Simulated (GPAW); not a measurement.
# NbC (Niobocarbide) (Fm-3m) in GPAW: convergence with smearing width (eV)

Aim: find how far smearing width (eV) must go before the results for NbC (Niobocarbide) settle, at PBE. This setting moves, with any that are tied to it; all else stays.

Everything below comes from runs of GPAW 26.7.0. Logs are shortened: lines on timing, memory, paths and dates and some standing lists are left out, and cuts for length are marked. The log counts tension as positive stress, the text compression.

### Step 1. The structure

It takes space group Fm-3m (No. 225, cubic). The conventional cell has a = 4.469 Å, b = 4.469 Å, c = 4.469 Å, α = 90.00°, β = 90.00°, γ = 90.00°. Nb (site symmetry m-3m) is surrounded by 6 C at 2.23 Å. C (site symmetry m-3m) has 6 Nb at 2.23 Å as nearest neighbours.

### Step 2. With smearing width (eV) 0.5

Input file run.py:

```python
from ase import Atoms
from ase.dft.bandgap import bandgap
from ase.io import write
from ase.units import GPa
from gpaw import GPAW, PW

atoms = Atoms(['Nb', 'C'],
              cell=[[0.0, 2.23455, 2.23455],
                    [2.23455, 0.0, 2.23455],
                    [2.23455, 2.23455, 0.0]],
              scaled_positions=[[0.0, 0.0, 0.0],
                                [0.5, 0.5, 0.5]],
              pbc=True)

calc = GPAW(mode=PW(800),
            xc='PBE',
            kpts={'size': (10, 10, 10), 'gamma': True},
            occupations={'name': 'marzari-vanderbilt', 'width': 0.5},
            nbands=19,
            convergence={'density': 1e-05, 'energy': 1e-05},
            maxiter=100,
            txt='gpaw.txt')
atoms.calc = calc
energy = atoms.get_potential_energy()
forces = atoms.get_forces()
stress = atoms.get_stress()
calc.write('gs.gpw')
write('result.traj', atoms)
print(f'Energy: {energy:.6f} eV')
print('Forces (eV/A):')
print(forces.round(4))
print('Stress (GPa):', (stress / GPa).round(3))
print('Fermi level:', round(calc.get_fermi_level(), 4), 'eV')
print(f'Gap: {bandgap(calc)[0]:.4f} eV, direct: {bandgap(calc, direct=True)[0]:.4f} eV')
```

Potentials or basis: GPAW PAW data sets (gpaw-data 1.2.1), pw.

On the command line:

```
$ OMP_NUM_THREADS=1 python run.py
```

gpaw.txt:

```text
__  _  _
 | _ |_)|_||  |
 |__||  | ||/\| - 26.7.0

Input parameters:
  mode=PW(ecut=800.0),
  convergence={'density': 1e-05, 'energy': 1e-05},
  kpts=MonkhorstPack(size=(10, 10, 10), gamma=True),
  maxiter=100,
  nbands=19,
  occupations=Occupations(name='marzari-vanderbilt', width=0.5),
  xc=XC(name='PBE')

Diagonalizing LCAO Hamiltonian
Converting LCAO to pw mode

              C

       Nb

Atoms  # Å, Bohr magnetons
|   | symbol |        x |        y |        z |    initial magnetic moments |
|---|--------|----------|----------|----------|-----------------------------|
| 0 |     Nb | 0.000000 | 0.000000 | 0.000000 | ( 0.0000,  0.0000,  0.0000) |
| 1 |      C | 2.234550 | 2.234550 | 2.234550 | ( 0.0000,  0.0000,  0.0000) |

Unit cell  # Å
| periodic |        x |        y |        z |  lengths |    angles |
|----------|----------|----------|----------|----------|-----------|
|      yes | 0.000000 | 2.234550 | 2.234550 | 3.160131 | 60.000000 |
|      yes | 2.234550 | 0.000000 | 2.234550 | 3.160131 | 60.000000 |
|      yes | 2.234550 | 2.234550 | 0.000000 | 3.160131 | 60.000000 |

Number of symmetries: 48
Symmetry operations  # r_c * U_cc + t_c -> r_c
|    | kind |            matrix            |
|----|------|------------------------------|
|  0 |  σ   |  1, 0, 0,  1, 0,-1,  1,-1, 0 |
|  1 |  C2  |  1, 0, 0,  1,-1, 0,  1, 0,-1 |
|  2 |  E   |  1, 0, 0,  0, 1, 0,  0, 0, 1 |
|  3 |  σ   |  1, 0, 0,  0, 0, 1,  0, 1, 0 |
|  4 |  C4  |  1, 0,-1,  1, 0, 0,  1,-1, 0 |
|  5 |  S6  |  1, 0,-1,  1,-1, 0,  1, 0, 0 |
|  6 |  σ   |  1, 0,-1,  0, 1,-1,  0, 0,-1 |
|  7 |  C3  |  1, 0,-1,  0, 0,-1,  0, 1,-1 |
|  8 |  S6  |  1,-1, 0,  1, 0, 0,  1, 0,-1 |
|  9 |  C4  |  1,-1, 0,  1, 0,-1,  1, 0, 0 |
| 10 |  C3  |  1,-1, 0,  0,-1, 1,  0,-1, 0 |
| 11 |  σ   |  1,-1, 0,  0,-1, 0,  0,-1, 1 |
| 12 |  σ   |  0, 1, 0,  1, 0, 0,  0, 0, 1 |
| 13 |  C4  |  0, 1, 0,  0, 1,-1, -1, 1, 0 |
| 14 |  C3  |  0, 1, 0,  0, 0, 1,  1, 0, 0 |
| 15 |  S6  |  0, 1, 0, -1, 1, 0,  0, 1,-1 |
| 16 |  C2  |  0, 1,-1,  1, 0,-1,  0, 0,-1 |
| 17 |  σ   |  0, 1,-1,  0, 1, 0, -1, 1, 0 |
| 18 |  S4  |  0, 1,-1,  0, 0,-1,  1, 0,-1 |
| 19 |  C4  |  0, 1,-1, -1, 1, 0,  0, 1, 0 |
| 20 |  C3  |  0, 0, 1,  1, 0, 0,  0, 1, 0 |
| 21 |  σ   |  0, 0, 1,  0, 1, 0,  1, 0, 0 |
| 22 |  S6  |  0, 0, 1,  0,-1, 1, -1, 0, 1 |
[... 140 lines left out ...]

occupation numbers:
  Marzari-Vanderbilt:
    width: 0.5000  # eV

poisson solver:
  ecut: 6400.0  # eV

xc functional:
  name: PBE with 2 nearest neighbor stencil

convergence criteria:
- Maximum integral of absolute [dens]ity change: 1e-05 electrons / valence electron
- Maximum [total energy] change in last 3 cyles: 1e-05 eV / valence electron
- Maximum integral of absolute [eigenst]ate change: 4e-08 eV^2 / valence electron
maximum number of iterations: 100

SCF iterations
|iter     | |      energy | eigst |  dens |
|---------|-|-------------|-------|-------|
|iter:   1| |  -24.601902 | +0.09 |       |
|iter:   2| |  -23.435291 | -2.17 | -0.73 |
|iter:   3| |  -20.756439 | -1.09 | -0.80 |
|iter:   4| |  -20.727643 | -2.76 | -1.57 |
|iter:   5| |  -20.729160 | -2.91 | -1.82 |
|iter:   6| |  -20.727841 | -4.37 | -2.47 |
|iter:   7| |  -20.727868 | -6.11 | -3.18 |
|iter:   8| |  -20.727868c| -7.49c| -3.92 |
|iter:   9| |  -20.727868c| -8.57c| -4.58 |
|iter:  10| |  -20.727868c| -9.89c| -5.75c|

Converged in 10 steps
Energy contributions relative to reference atoms: (reference = -104933.775905)

Energy contributions:
  Kinetic:           8.934174
  Coulomb:         -14.536945
  Zero:             -0.102778
  External:          0.000000
  Xc:              -15.020249
  Entropy:          -0.002070
  Spinorbit:         0.000000
  ----------------------------
  Free energy:     -20.727868
  Extrapolated:    -20.727868

dipole moment: (-16.368738, -16.368738, -16.368738)  # |e|*Ang

Fermi level: 13.306
Eigenvalues  # (at kpt = [0.000, 0.000, 0.000])
| band index |      eig [eV] | occ [0-2] |
|------------|---------------|-----------|
|          0 |       -42.478 |     2.000 |
|        ... |               |           |
|          3 |       -18.228 |     2.000 |
|          4 |        -0.134 |     2.000 |
|          5 |        11.986 |     2.013 |
|          6 |        11.986 |     2.013 |
|          7 |        11.986 |     2.013 |
|          8 |        13.075 |     1.481 |
[... 8 lines left out ...]
|         17 |        35.430 |     0.000 |
|         18 |        39.705 |     0.000 |

No gap
No difference between direct/indirect transitions

Forces  # eV/Ang
|       x |        y |        z |
|---------|----------|----------|
| 0.00000 |  0.00000 | -0.00000 |  # Nb   0
| 0.00000 | -0.00000 |  0.00000 |  # C    1

Stress tensor  # eV/Ang^3
|         x |         y |         z |
|-----------|-----------|-----------|
| -0.010586 |  0.000000 |  0.000000 |
|  0.000000 | -0.010586 | -0.000000 |
|  0.000000 | -0.000000 | -0.010586 |

# Writing to gs.gpw (mode='')
```

stdout:

```text
Energy: -20.727868 eV
Forces (eV/A):
[[ 0.  0. -0.]
 [ 0. -0.  0.]]
Stress (GPa): [-1.696 -1.696 -1.696 -0.     0.     0.   ]
Fermi level: 13.3061 eV
Gap: 0.0000 eV, direct: 0.0000 eV
```

Wall time 19 s (1 thread of Arm Neoverse V2, shared host); peak memory 0.16 GiB.

What came out:

- Free energy: -20.7279 eV
- Pressure: 1.7 GPa
- Band gap on the k mesh: none (metal or under the smearing width)

### Step 3. With smearing width (eV) 0.3

Changes to run.py since step 2:

```diff
@@ -17,3 +17,3 @@
             kpts={'size': (10, 10, 10), 'gamma': True},
-            occupations={'name': 'marzari-vanderbilt', 'width': 0.5},
+            occupations={'name': 'marzari-vanderbilt', 'width': 0.3},
             nbands=19,
```

Potentials or basis: GPAW PAW data sets (gpaw-data 1.2.1), pw.

On the command line:

```
$ OMP_NUM_THREADS=1 python run.py
```

Wall time 19 s (1 thread of Arm Neoverse V2, shared host); peak memory 0.16 GiB.

What came out:

* Free energy: -20.7288 eV
* Pressure: 1.6 GPa
* Band gap on the k mesh: none (metal or under the smearing width)

### Step 4. With smearing width (eV) 0.2

Changes to run.py since step 3:

```diff
@@ -17,3 +17,3 @@
             kpts={'size': (10, 10, 10), 'gamma': True},
-            occupations={'name': 'marzari-vanderbilt', 'width': 0.3},
+            occupations={'name': 'marzari-vanderbilt', 'width': 0.2},
             nbands=19,
```

On the command line:

```
$ OMP_NUM_THREADS=1 python run.py
```

Wall time 19 s (1 thread of Arm Neoverse V2, shared host); peak memory 0.16 GiB.

It converged, with:

* Free energy: -20.7308 eV
* Pressure: 1.6 GPa
* Band gap on the k mesh: none (metal or under the smearing width)

### Step 5. With smearing width (eV) 0.15

Changes to run.py since step 4:

```diff
@@ -17,3 +17,3 @@
             kpts={'size': (10, 10, 10), 'gamma': True},
-            occupations={'name': 'marzari-vanderbilt', 'width': 0.2},
+            occupations={'name': 'marzari-vanderbilt', 'width': 0.15},
             nbands=19,
```

On the command line:

```
$ OMP_NUM_THREADS=1 python run.py
```

Run time: 19 s. Hardware: 1 thread of Arm Neoverse V2, shared host; peak memory 0.16 GiB.

Results (log left out):

```
Free energy            : -20.7322 eV
Pressure               : 1.5 GPa
Band gap on the k mesh : none (metal or under the smearing width)
```

### Step 6. With smearing width (eV) 0.1

Changes to run.py since step 5:

```diff
@@ -17,3 +17,3 @@
             kpts={'size': (10, 10, 10), 'gamma': True},
-            occupations={'name': 'marzari-vanderbilt', 'width': 0.15},
+            occupations={'name': 'marzari-vanderbilt', 'width': 0.1},
             nbands=19,
```

Potentials or basis: GPAW PAW data sets (gpaw-data 1.2.1), pw.

On the command line:

```
$ OMP_NUM_THREADS=1 python run.py
```

Run time: 18 s. Hardware: 1 thread of Arm Neoverse V2, shared host; peak memory 0.16 GiB.

Results (log left out):

```
Free energy            : -20.7337 eV
Pressure               : 1.5 GPa
Band gap on the k mesh : none (metal or under the smearing width)
```

### Step 7. With smearing width (eV) 0.05

Changes to run.py since step 6:

```diff
@@ -17,3 +17,3 @@
             kpts={'size': (10, 10, 10), 'gamma': True},
-            occupations={'name': 'marzari-vanderbilt', 'width': 0.1},
+            occupations={'name': 'marzari-vanderbilt', 'width': 0.05},
             nbands=19,
```

On the command line:

```
$ OMP_NUM_THREADS=1 python run.py
```

Wall time 18 s (1 thread of Arm Neoverse V2, shared host); peak memory 0.16 GiB.

The run converged. Its results:

```yaml
Free_energy: -20.7344 eV
Pressure: 1.6 GPa
Band_gap_on_the_k_mesh: none (metal or under the smearing width)
```

### Step 8. With smearing width (eV) 0.025

Changes to run.py since step 7:

```diff
@@ -17,3 +17,3 @@
             kpts={'size': (10, 10, 10), 'gamma': True},
-            occupations={'name': 'marzari-vanderbilt', 'width': 0.05},
+            occupations={'name': 'marzari-vanderbilt', 'width': 0.025},
             nbands=19,
```

On the command line:

```
$ OMP_NUM_THREADS=1 python run.py
```

Run time: 18 s. Hardware: 1 thread of Arm Neoverse V2, shared host; peak memory 0.16 GiB.

The run converged. Its results:

```
Free energy            : -20.7345 eV
Pressure               : 1.6 GPa
Band gap on the k mesh : none (metal or under the smearing width)
```

### Step 9. With smearing width (eV) 0.01

Changes to run.py since step 8:

```diff
@@ -17,3 +17,3 @@
             kpts={'size': (10, 10, 10), 'gamma': True},
-            occupations={'name': 'marzari-vanderbilt', 'width': 0.025},
+            occupations={'name': 'marzari-vanderbilt', 'width': 0.01},
             nbands=19,
```

Potentials or basis: GPAW PAW data sets (gpaw-data 1.2.1), pw.

On the command line:

```
$ OMP_NUM_THREADS=1 python run.py
```

Wall time 18 s (1 thread of Arm Neoverse V2, shared host); peak memory 0.16 GiB.

The run converged. Its results:

```yaml
Free_energy: -20.7345 eV
Pressure: 1.6 GPa
Band_gap_on_the_k_mesh: none (metal or under the smearing width)
```

### Step 10. Result

```csv
smearing width (eV),"energy less the tightest run, at zero smearing (meV/atom)",pressure (GPa),SCF cycles,CPU time (s),peak memory (GiB)
0.5,3.29,1.70,10,19,0.16
0.3,2.85,1.60,10,19,0.16
0.2,1.82,1.56,10,19,0.16
0.15,1.11,1.54,10,19,0.16
0.1,0.37,1.54,9,18,0.16
0.05,0.01,1.58,9,18,0.16
0.025,-0.01,1.59,9,18,0.16
0.01,0.00,1.59,9,18,0.16
```

Against the tightest run, the energy stays within 1 meV/atom from 0.1 on; the pressure stays within 0.1 GPa from 0.3 on. Narrower smearing needs a denser k mesh, so at a fixed mesh the narrowest width isn't the most accurate. The tightest run that finished is the yardstick and may itself not be fully converged.

Caveats: this smearing can pin the Fermi level at a band edge.
